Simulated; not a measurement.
# Structure optimisation: osmium, hcp

The calculation used DFT, PBE, plane waves (420 eV) with PAW, scalar-relativistic.

k-point mesh 13×13×7, Fermi-Dirac smearing 0.1 eV, no spin polarisation. Cell and atoms relax.

Starting structure:

```yaml
crystal:
  lattice:
    - [2.7351988376, 0.0, 0.0]
    - [-1.3675994188, 2.3687516778, 0.0]
    - [0.0, 0.0, 4.319]
  atoms:
    - { symbol: Os, position: [0.3333333333, 0.6666666667, 0.25] }
    - { symbol: Os, position: [0.6666666667, 0.3333333333, 0.75] }
hamiltonian:
  xc: pbe
  pseudopotentials:
    kind: paw
    paw:
      Os: "pseudopotentials/Os.paw"
basis:
  ecutwfc: 420
  fft_grid_basis: typed
kpoints:
  mp_grid: { grid: [13, 13, 7], shift: [0, 0, 0] }
magnetization:
  spin_polarized: false
scf:
  occupations: { method: fermi_dirac, width: 0.1 }
relax:
  max_steps: 60
  f_tol: 0.01
  cell: {}
```

What cell does the relaxation end in?

P6_3/mmc with a = 2.756 Å, c = 4.343 Å (c/a = 1.576); 14.28 Å³ per atom against 13.99 at the start (2.1 %).

How much energy does the relaxation gain?

7.5 meV per atom.

The PBE relaxation behind this (2 atoms in its input) took 13 s on one thread (processor not recorded). The program was a development build.
